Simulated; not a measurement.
**Co: the effect of functional**

Co:

```
Co
1.0
     2.50307    0.00000    0.00000
    -1.25154    2.16772    0.00000
     0.00000    0.00000    8.19467
Co
4
Cartesian
  1.2515 0.7226 6.1460
  0.0000 0.0000 4.0973
  0.0000 1.4451 2.0487
  0.0000 0.0000 0.0000
```

The cell isn't the ideal one: volume scaled by 1.04.

Alike in all runs:

```yaml
Program: an electronic-structure code
Task: single point
Potentials_or_basis: all-electron LAPW, scalar-relativistic
Basis_error_allowed: 0.002 eV/atom
k_mesh: 12 × 12 × 4
Occupations: fermi-dirac, width 0.05 eV
Spin: collinear spin, ferromagnetic start
Starting_moments: "[2.0, 2.0, 2.0, 2.0] μB"
```

```csv
functional,cutoff,pressure (GPa),moment (μB)
LDA,282 eV (chosen from the basis error),-21.4,6.57
PBEsol,281 eV (chosen from the basis error),?,?
r2SCAN,281 eV (chosen from the basis error),-8.2,7.11
```

**Question.** What does the run with functional PBEsol give?

**Answer.** Pressure -13.4 GPa; moment 6.73 μB.

Runs at the PBE level aren't shown here.

Wall-clock times with 4 atoms in the input: LDA single point, 23 s; PBEsol single point, 25 s; r2SCAN single point, 44 s. They ran on 4 threads of Intel Xeon Platinum 8375C (Ice Lake). This isn't a like-for-like benchmark. The hosts were shared, and the program was a development build.
